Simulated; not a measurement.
**SiTe2: the effect of functional**

The system is SiTe2.

```
Te Si
1.0
     3.87501    0.00000    0.00000
    -1.93750    3.35586    0.00000
     0.00000    0.00000    7.21793
Te Si
2 1
Direct
  0.66667 0.33333 0.22659
  0.33333 0.66667 0.77341
  0.00000 0.00000 0.00000
```

The cell comes from a database or a generator and needn't be the stable form of this composition.

The cell isn't the ideal one: volume scaled by 1.06.

Alike in all runs:

```yaml
Program: an electronic-structure code
Task: single point
Potentials_or_basis: built-in PAW
k_mesh: 8 × 8 × 4
Occupations: fermi-dirac, width 0.05 eV
Spin: no spin polarisation
```

```csv
functional,cutoff,pressure (GPa),largest force (eV/Å)
LDA,420 eV (not typed: the program's choice for these potentials),?,?
PBEsol,420 eV (not typed: the program's choice for these potentials),-4.1,0.35
r2SCAN,500 eV (not typed: the program's choice for these potentials),-2.9,0.37
```

Problem. What does the run with functional LDA give?

Solution. Pressure -5.0 GPa; largest force 0.41 eV/Å.

Caveats: the PAW data sets come from PBE, with cores solved anew for the run's functional, which leaves a small shift of forces and pressure; this functional lacks dispersion, which binds the layers, so the pressure and a relaxed spacing across them are unreliable (some runs).

Wall-clock times with 3 atoms in the input: LDA single point, 3.2 s; PBEsol single point, 3.9 s; r2SCAN single point, 7.9 s. They ran on one thread of Intel Xeon at 2.3 GHz. Launch command: `dft run input.yaml --threads 1 --pin off --max-ram 3584MiB --backend cpu --events-out ev --progress --plain --runs-dir out`. This isn't a like-for-like benchmark. The hosts were shared, and the program was a development build.
